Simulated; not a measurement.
## H₈N₂O: ¹⁷O NMR of the central transition

Cell: a computed structure from the Materials Project (it need not be an observed phase).

Space group Pnma (No. 62); a = 8.8243, b = 4.4435, c = 8.7588 Å.

```csv
site,Wyckoff,site symmetry,x,y,z
H1,4c,.m.,0.8535,0.2500,0.3003
H2,8d,1,0.8310,0.5503,0.4984
H3,8d,1,0.5875,0.5654,0.3696
H4,4c,.m.,0.5685,0.2500,0.5844
H7,4c,.m.,0.6818,0.2500,0.1711
H8,4c,.m.,0.0195,0.2500,0.4262
N33,4c,.m.,0.6364,0.2500,0.0622
N37,4c,.m.,0.4780,0.2500,0.6576
O,4c,.m.,0.7931,0.2500,0.3939
```

One atom of each set is listed.

Method: Kohn–Sham DFT, r2SCAN, plane waves and PAW, scalar-relativistic, 500 eV cutoff, Γ-centred 3×5×3 k-points, Fermi–Dirac smearing 0.02 eV.

¹⁷O has I = 5/2 and Q = -25.58 mb (Pyykkö 2018); at 11.7 T its Larmor frequency is ν₀ = 67.6 MHz. Only the quadrupole interaction is simulated: positions count from each site's isotropic chemical shift, and J coupling is left out, as are shift anisotropy and dipolar coupling, which fast spinning averages.

Simulated pattern of one O site (fast magic-angle spinning, Gaussian broadening 0.7 kHz):

| offset (kHz) | height |
| --- | --- |
| -18.29 | 0 |
| -17.85 | 1 |
| -17.41 | 3 |
| -16.98 | 5 |
| -16.54 | 6 |
| -16.10 | 6 |
| -15.66 | 6 |
| -15.22 | 6 |
| -14.78 | 6 |
| -14.34 | 6 |
| -13.90 | 6 |
| -13.46 | 6 |
| -13.02 | 7 |
| -12.58 | 7 |
| -12.14 | 7 |
| -11.70 | 13 |
| -11.26 | 40 |
| -10.82 | 75 |
| -10.38 | 76 |
| -9.95 | 59 |
| -9.51 | 50 |
| -9.07 | 45 |
| -8.63 | 43 |
| -8.19 | 41 |
| -7.75 | 40 |
| -7.31 | 40 |
| -6.87 | 40 |
| -6.43 | 41 |
| -5.99 | 41 |
| -5.55 | 43 |
| -5.11 | 45 |
| -4.67 | 48 |
| -4.23 | 53 |
| -3.79 | 62 |
| -3.36 | 80 |
| -2.92 | 100 |
| -2.48 | 79 |
| -2.04 | 30 |
| -1.60 | 3 |
| -1.16 | 0 |

Q: Which |C_Q| and η does the pattern imply?

A: The pattern spans 15.4 kHz before broadening and its centre of gravity is at -7.01 kHz, which fixes P_Q; the places of the horns and steps fix η. That gives P_Q = 8.88 MHz, |C_Q| = 8.88 MHz and η = 0.07. The sign of C_Q can't be read from the pattern.

At O V_zz points along its bond to H (within 2°).

The largest force is 0.7 eV/Å, so the atoms aren't at the calculated equilibrium and relaxing them would move these values.

Timing: the run behind this (44 atoms in its input) took 56 s of wall time on one thread of Intel Xeon Platinum 8375C (Ice Lake). Command: `dft run input.yaml --threads 1 --pin off --max-ram 2560MiB --backend cpu --events-out ev --progress --plain --runs-dir out`. The host was shared, and the program was a development build.
